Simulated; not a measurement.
input.yaml

```yaml
crystal:
  lattice:
    - [3.9424667735, 0.0, 0.0]
    - [0.0, 3.9424667735, 0.0]
    - [0.0, 0.0, 3.9424667735]
  atoms:
    - { symbol: Ga, position: [0.0, 0.0, 0.0] }
    - { symbol: Pt, position: [0.0, 0.5, 0.5] }
    - { symbol: Pt, position: [0.5, 0.5, 0.0] }
    - { symbol: Pt, position: [0.5, 0.0, 0.5] }
basis:
  ecutwfc: 420
kpoints:
  mp_grid: { grid: [12, 12, 12] }
  band_path:
    path:
      - [[0.0, 0.0, 0.0], [0.0, 0.5, 0.0], [0.5, 0.5, 0.0], [0.0, 0.0, 0.0], [0.5, 0.5, 0.5], [0.0, 0.5, 0.0]]
      - [[0.5, 0.5, 0.5], [0.5, 0.5, 0.0]]
    npoints: 14
hamiltonian:
  xc: pbe
scf:
  occupations: { method: gaussian, width: 0.1 }
  n_extra_bands: 10
output:
  forces: true
  stress: true
  eigenvalues: true
  populations: true
  dos: { projected: true, de: 0.02, nscf_kmesh: { grid: [18, 18, 18] } }
  bader: true
  write_density: true
  write_potential: true
  elf: true
  volumetric_format: npy
```

Launched with
```bash
dft run input.yaml --threads 1 --pin off --max-ram 2560MiB --backend cpu --events-out ev --progress --plain --runs-dir out
```

All numbers below come from an electronic-structure code, DFT PBE, scalar-relativistic, plane waves, PAW.

From the run's log, abridged:

```
scf.n_extra_bands = 10 over 34 filled bands (N_el = 67.0): the run solves 44 bands
Pseudopotentials: kind: paw
Pseudopotential: Ga, paw, valence charge 13, recommended cutoff 420 eV (normal)
Pseudopotential: Pt, paw, valence charge 18, recommended cutoff 420 eV (normal)
Functional definition: PBE
Crystal: 4 atoms, lattice volume = 61.278 Å³
Basis set: ecut = 420 eV, 1213 PW (Γ), exchange–correlation on 54×54×54 points (8 copies of the dense FFT grid, shifted against one another)
Bands: 44, of which v1, the nominal top of the filled ones, is band 34 counted from 1 (33 counted from 0)
Symmetry: 48 space group operations
Space group: Pm-3m (ITA 221), of the structure as read, at distance tolerance 3.9e-5 Å
k-points: 84 of 1728
Initial density: superposition of atomic densities (neutral atoms: chi_scale 0, normalization atom), corrected by the library's trained network
Initial wavefunctions: pseudopotential atomic-orbital guess
Functional: x = pbe(κ = 0.804, μ = 0.21951497), c = pbe(β = 0.06672455)
SCF iter   1: F=—  HF=-41353.791874 eV  |F-HF|=—  |Δ(HF+E_count)|=         —  Δρ=7.16e-3  dr2=2.72e-2  ethr=1.77e-3  ⟨swp⟩=5.3  Hψ=13331  notcnv=0  defer=30
SCF iter   2: F=—  HF=-41353.790483 eV  |F-HF|=—  |Δ(HF+E_count)|=   1.39e-3  Δρ=3.71e-3  dr2=8.51e-3  ethr=4.05e-5  ⟨swp⟩=1.6  Hψ=4660  notcnv=0  defer=51
SCF iter   3: F=—  HF=-41353.789267 eV  |F-HF|=—  |Δ(HF+E_count)|=   1.22e-3  Δρ=7.90e-4  dr2=6.21e-4  ethr=1.27e-5  ⟨swp⟩=2.4  Hψ=4663  notcnv=0  defer=51
SCF iter   4: F=—  HF=-41353.789049 eV  |F-HF|=—  |Δ(HF+E_count)|=   2.18e-4  Δρ=4.17e-4  dr2=1.27e-4  ethr=9.26e-7  ⟨swp⟩=2.0  Hψ=4507  notcnv=0  defer=51
SCF iter   5: F=—  HF=-41353.788996 eV  |F-HF|=—  |Δ(HF+E_count)|=   5.32e-5  Δρ=8.23e-5  dr2=8.24e-6  ethr=1.90e-7  ⟨swp⟩=2.3  Hψ=4934  notcnv=0  defer=51
SCF iter   6: F=—  HF=-41353.789012 eV  |F-HF|=—  |Δ(HF+E_count)|=   1.61e-5  Δρ=2.49e-5  dr2=2.64e-7  ethr=1.23e-8  ⟨swp⟩=2.0  Hψ=5015  notcnv=0  defer=51
SCF iter   7: F=-41353.789012 eV  HF=-41353.789012 eV  |F-HF|=4.13e-9  |Δ(HF+E_count)|=   1.92e-8  Δρ=4.45e-6  dr2=1.27e-8  ethr=1.49e-10  ⟨swp⟩=11.3  Hψ=24030  notcnv=0
SCF 1 converged in 7 iterations: F = -41353.789012 eV  dr2 = 1.27e-8
SCF converged after 7 iterations
Free energy (F): -41353.789012 eV
Harris-Foulkes:  -41353.789012 eV  (|F-HF|=4.13e-9)
Internal energy: -41353.772597 eV  (E = F + TS)
E sigma→0 (E₀):  -41353.780804 eV
Entropy (-TS):   -0.016416 eV (-4.104 meV/atom)
Fermi energy:    20.158389 eV
--- Per-component energies (eV) ---
  E_band       = -448.225264
  E_kinetic    = 2029.496319
  E_local      = -6198.244609  (includes V_loc(G=0)·N_el)
  E_nonlocal   = 1025.143311
  E_hartree    = 2472.016604
  E_xc         = -854.952730
  E_vxc        = -967.376950  (∫ρ·V_xc dr)
  E_paw        = -30353.448211  (= ΣΔE_a)
  E_vpaw       = -1281.272202  (= ΣTr[D̂ρ^β])
  E_aug_tail   = 0.000486  (compensation charges beyond the density's cutoff)
  E_ewald      = -9473.783767
  E_smearing   = -0.016416  (= −TS)
--- Forces (eV/Å), atoms counted from 1 ---
  atom   1  Ga     0.00000000     0.00000000     0.00000000
  atom   2  Pt     0.00000000     0.00000000     0.00000000
  atom   3  Pt     0.00000000     0.00000000     0.00000000
  atom   4  Pt     0.00000000     0.00000000     0.00000000
--- Stress (GPa, compression-positive) ---
       -0.028966       0.000000       0.000000
        0.000000      -0.028966       0.000000
        0.000000       0.000000      -0.028966
  P = ⅓ Tr σ = -0.0290 GPa (-0.290 kbar)
--- Band table (eV; the first three rows and the last of 84) ---
  k-point 0: bands = ["-78.1169", "-78.0861", "-78.0861", "-32.4962", "-32.4962", "-32.4962", "-32.2874", "-32.2874", "-32.2874", "-32.1944", "-32.1944", "-32.1944", "5.4447", "5.4447", "5.4625", "5.4625", "5.4625", "9.4644", "13.1382", "14.6943", "14.6943", "14.6943", "14.8511", "14.8511", "18.0335", "18.0335", "18.0335", "19.3420", "19.3420", "20.2966", "20.3227", "20.3227", "20.3227", "20.7672", "20.7672", "20.7672", "24.1607", "27.5283", "27.5283", "28.9293", "28.9293", "28.9293", "31.9873", "31.9873"]
  k-point 1: bands = ["-78.1165", "-78.0866", "-78.0861", "-32.4934", "-32.4934", "-32.4914", "-32.2882", "-32.2882", "-32.2876", "-32.1997", "-32.1965", "-32.1965", "5.4464", "5.4481", "5.4630", "5.4641", "5.4641", "9.5476", "13.1941", "14.7139", "14.7314", "14.7314", "14.8180", "14.9215", "17.9166", "17.9166", "17.9966", "19.2135", "19.3417", "19.9693", "19.9906", "19.9906", "20.2189", "20.7674", "21.2076", "21.2076", "24.3676", "27.3321", "27.5193", "29.0001", "29.0001", "29.4257", "31.5939", "31.9220"]
  k-point 2: bands = ["-78.1151", "-78.0879", "-78.0861", "-32.4853", "-32.4853", "-32.4772", "-32.2906", "-32.2906", "-32.2881", "-32.2155", "-32.2023", "-32.2023", "5.4509", "5.4573", "5.4641", "5.4684", "5.4684", "9.7946", "13.3492", "14.7027", "14.7693", "14.8389", "14.8389", "15.1281", "17.6406", "17.6406", "17.8940", "18.7536", "19.3348", "19.3603", "19.5273", "19.5273", "19.9952", "20.7680", "21.9527", "21.9527", "24.3949", "27.4961", "27.5732", "29.0547", "29.0547", "30.3320", "30.7631", "31.8950"]
  k-point 83: bands = ["-78.0963", "-78.0963", "-78.0963", "-32.6156", "-32.4401", "-32.4401", "-32.4401", "-32.2342", "-32.2342", "-32.1833", "-32.1833", "-32.1833", "5.4429", "5.4429", "5.4429", "5.5138", "5.5138", "11.9394", "14.0332", "14.0332", "14.0332", "16.5158", "16.5158", "16.5158", "17.9381", "17.9381", "17.9381", "18.1045", "18.1045", "18.1045", "18.6371", "18.6371", "19.9008", "20.3270", "20.3270", "20.3270", "22.1295", "24.6798", "24.6798", "24.6798", "34.3092", "34.3092", "34.3092", "34.9063"]
--- Löwdin populations: 4 sites ---
  site symbol q [e]
     0     Ga     13.5422
     1     Pt     17.6757
     2     Pt     17.6757
     3     Pt     17.6757
  spilling = 0.006429 (of n_electrons = 67.000000)
--- Bader charges: 4 sites ---
  site symbol charge [e]  shift [e]
     0     Ga      0.9315     0.0006
     1     Pt     -0.3105     0.0002
     2     Pt     -0.3105     0.0002
     3     Pt     -0.3105     0.0002
  estimated error of the sums over rays = 3.2e-4 e
```

Self-consistency was reached.

It took 53 s on 1 thread of Arm Neoverse V2, with other jobs on the host, peak memory 0.56 GiB.

Spin-orbit coupling is left out, which matters for the bands of heavy elements.